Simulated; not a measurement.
# NbRu: convergence with smearing width

Input of the first run (smearing width 0.3 eV); the others differ in this setting and in those tied to it:

Contents of input.yaml:

```yaml
crystal:
  lattice:
    - [3.184, 0.0, 0.0]
    - [0.0, 3.184, 0.0]
    - [0.0, 0.0, 3.184]
  atoms:
    - { symbol: Ru, position: [0.5, 0.5, 0.5] }
    - { symbol: Nb, position: [0.0, 0.0, 0.0] }
hamiltonian:
  xc: pbe
  pseudopotentials: { kind: paw_fr }
magnetization:
  noncollinear: true
  spin_orbit: true
kpoints:
  mp_grid: { grid: [7, 7, 7] }
scf:
  occupations: { method: fermi_dirac, width: 0.3 }
output:
  forces: true
  stress: true
  eigenvalues: true
```

Potentials or basis: built-in PAW.

Command:

```bash
$ dft run input.yaml --threads 2 --pin off --max-ram 5632MiB --backend cpu --events-out ev --progress --plain --runs-dir out
```

Hardware: 2 threads of Arm Neoverse V2, on a shared host.

```csv
smearing width,"energy less the tightest run, at zero smearing (meV/atom)",pressure (GPa),SCF cycles,CPU time (s),peak memory (GiB)
0.3 eV,-14.79,-0.41,9,4.8,0.4
0.2 eV,-4.93,-1.40,9,4,0.4
0.15 eV,-1.23,-1.83,10,4.7,0.4
0.1 eV,0.97,-2.22,10,4.5,0.4
0.05 eV,1.13,-2.53,10,4.1,0.4
0.025 eV,0.31,-2.61,10,4.4,0.4
0.01 eV,0.00,-2.63,11,4.9,0.4
0.005 eV,0.00,-2.63,10,4.8,0.4
```

Against the tightest run, the energy stays within 1 meV/atom from 0.025 eV on; the pressure stays within 0.1 GPa from 0.025 eV on. Narrower smearing needs a denser k mesh, so at a fixed mesh the narrowest width isn't the most accurate. The tightest run that finished is the yardstick and may itself not be fully converged.
